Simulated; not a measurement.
## One atom moved along a line in NiO2

Theory: DFT PBEsol, scalar-relativistic, plane waves, PAW. Cutoff 420 eV, Γ-centred 12×12×4 k-points, Gaussian smearing of 0.05 eV. No spin polarisation. A magnetic state may lie lower. Energies are free energies at this smearing, counted from the undisturbed cell; pressure is positive in compression.

Reference structure (relaxed at this level; it needn't be the usual structure):

```
Ni O
1.0
     2.78334    0.00000    0.00000
    -1.39167    2.41044    0.00000
     0.00000    0.00000   10.84305
Ni O
2 4
Direct
  0.00000 0.00000 0.00000
  0.00000 0.00000 0.50000
  0.66667 0.33333 0.08609
  0.66667 0.33333 0.41391
  0.33333 0.66667 0.91391
  0.33333 0.66667 0.58609
```

The cell holds layers and no dispersion correction was added, so their binding is poorly described.

Atom 3 (O) is moved by x along the Cartesian unit vector (0.000, 0.000, 1.000); the cell and all other atoms stay fixed.

| x (Å) | ΔE (meV/cell) | force along x on the moved atoms (eV/Å) | pressure (GPa) | gap on the mesh (eV) |
| --- | --- | --- | --- | --- |
| -0.6000 | 3263.7 | 9.35 | 28.2 | 0.08 |
| -0.3000 | 875.9 | 5.86 | 12.2 | 0.60 |
| 0.0000 | 0.0 | 0.00 | 0.0 | 1.16 |
| 0.1500 | 183.2 | -2.32 | -4.0 | 1.02 |
| 0.4500 | 1303.5 | -4.68 | -8.5 | 0.59 |
| 0.6000 | ? | ? | -9.3 | 0.31 |

Problem. Give the withheld values.

Solution. ΔE (meV/cell) at x (Å) = 0.6000: 2030.1; force along x on the moved atoms (eV/Å) at x (Å) = 0.6000: -4.93.

Cost: 6 runs of about 4.6 core-minutes in all, on Intel Xeon Processor @ 2.50GHz (Skylake/Cascade Lake) (shared hosts).